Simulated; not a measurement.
Input of a run:

input.yaml

```yaml
crystal:
  lattice:
    - [3.7204640793, 0.0, 0.0]
    - [-1.8602320396, 3.2220164065, 0.0]
    - [0.0, 0.0, 7.1482664684]
  atoms:
    - { symbol: Te, position: [0.3333333333, 0.6666666667, 0.25436777] }
    - { symbol: Te, position: [0.6666666667, 0.3333333333, 0.74563223] }
    - { symbol: Nb, position: [0.0, 0.0, 0.0] }
hamiltonian:
  xc: pbesol
  pseudopotentials: { kind: paw }
  hubbard: { sites: [{ species: Nb, l: d, u_eff: 3.0 }] }
kpoints:
  mp_grid: { grid: [8, 8, 4] }
  band_path:
    path:
      - [[0.0, 0.0, 0.0], [0.5, 0.0, 0.0], [0.3333333333, 0.3333333333, 0.0], [0.0, 0.0, 0.0], [0.0, 0.0, 0.5], [0.5, 0.0, 0.5], [0.3333333333, 0.3333333333, 0.5], [0.0, 0.0, 0.5]]
      - [[0.5, 0.0, 0.5], [0.5, 0.0, 0.0]]
      - [[0.3333333333, 0.3333333333, 0.0], [0.3333333333, 0.3333333333, 0.5]]
    npoints: 14
scf:
  occupations: { method: fermi_dirac, width: 0.05 }
  n_extra_bands: 7
output:
  forces: true
  stress: true
  eigenvalues: true
  fatbands: false
```

Potentials or basis: built-in PAW.

Run with:

```console
$ dft run input.yaml --threads 2 --pin off --max-ram 5632MiB --backend cpu --events-out ev --progress --plain --runs-dir out
```

Task: What does it give for the pressure?

Result: -2.8 GPa.

Task: Predict the band gap on the k mesh.

Result: None (metal or under the smearing width).

Forces on the atoms (eV/Å):
```
Te   0.000  0.000 -0.110
Te   0.000  0.000  0.110
Nb   0.000  0.000  0.000
```

Caveat: spin-orbit coupling is left out, which moves the levels of the heavy elements; this functional lacks dispersion, which binds the layers, so the pressure and a relaxed spacing across them are unreliable; U without spin polarisation on a metal has little footing; the PAW data sets come from PBE, with cores solved anew for the run's functional, which leaves a small shift of forces and pressure; the U is typed as a test and isn't derived for this compound.

Timing: the PBEsol+U band structure behind this (3 atoms in its input) took 13 s of wall time on 2 threads of Intel Xeon at 2.5 GHz (Skylake/Cascade Lake), with a peak memory of 0.56 GiB. The host was shared, and the program was a development build.
